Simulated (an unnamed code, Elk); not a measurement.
## Do two all-electron codes agree on Ti2O?

```
Ti O
1.0
     2.91940    0.00000    0.00000
    -1.45970    2.52827    0.00000
     0.00000    0.00000    4.71300
Ti O
2 1
Direct
  0.66667 0.33333 0.27874
  0.33333 0.66667 0.72126
  0.00000 0.00000 0.00000
```

Atoms are numbered in the order listed.

The cell comes from COD entry 1532773, which wasn't checked; take it as a given geometry.

Levels of theory: DFT, PBE, all-electron LAPW, scalar-relativistic (unnamed code); DFT, PBE, all-electron APW+lo, Dirac cores, scalar-relativistic bands (Elk 11.2.3 with local patches).

For LAPW: a Γ-centred 13×13×7 k mesh, Fermi–Dirac smearing of 0.05 eV, basis error target 1 meV/atom, no spin polarisation. Elk uses a Γ-centred 11×11×6 k mesh, Fermi–Dirac smearing of 0.0816 eV, R·Kmax = 8 on the mean sphere radius, lmax = 10.

Levels are in eV from the Fermi level of each run, named by the unnamed code's filling and matched by band index.

```json
{"quantity": "third level below zero at M (0.500, 0.000, 0.000)", "unnamed code": "-2.869", "Elk": "-2.844", "difference": "+0.025"}
{"quantity": "highest filled level at M (0.500, 0.000, 0.000)", "unnamed code": "-0.523", "Elk": "-0.494", "difference": "+0.029"}
{"quantity": "lowest empty level at M (0.500, 0.000, 0.000)", "unnamed code": "1.205", "Elk": "1.233", "difference": "+0.028"}
{"quantity": "third empty level at M (0.500, 0.000, 0.000)", "unnamed code": "2.937", "Elk": "2.966", "difference": "+0.029"}
{"quantity": "third level below zero at H (0.333, 0.333, 0.500)", "unnamed code": "-1.689", "Elk": "-1.662", "difference": "+0.027"}
{"quantity": "highest filled level at H (0.333, 0.333, 0.500)", "unnamed code": "-0.897", "Elk": "-0.868", "difference": "+0.029"}
{"quantity": "lowest empty level at H (0.333, 0.333, 0.500)", "unnamed code": "1.388", "Elk": "1.419", "difference": "+0.031"}
{"quantity": "third empty level at H (0.333, 0.333, 0.500)", "unnamed code": "1.642", "Elk": "1.674", "difference": "+0.032"}
{"quantity": "third level below zero at A (0.000, 0.000, 0.500)", "unnamed code": "-5.895", "Elk": "-5.888", "difference": "+0.007"}
{"quantity": "highest filled level at A (0.000, 0.000, 0.500)", "unnamed code": "-1.648", "Elk": "-1.626", "difference": "+0.022"}
{"quantity": "lowest empty level at A (0.000, 0.000, 0.500)", "unnamed code": "0.059", "Elk": "0.086", "difference": "+0.027"}
{"quantity": "third empty level at A (0.000, 0.000, 0.500)", "unnamed code": "1.375", "Elk": "1.400", "difference": "+0.025"}
```

Q: How closely do the listed levels (all under 8 eV) agree, and where least?

A: On average within 26 meV; the largest difference is 32 meV, for the third empty level at H (0.333, 0.333, 0.500). Mesh, smearing or basis can differ between the runs, so the differences give a measure of numerical error and don't rank the programs.

Wall times with 3 atoms in the input: unnamed code, 51 s, on one thread (processor not recorded). The unnamed code was a development build.
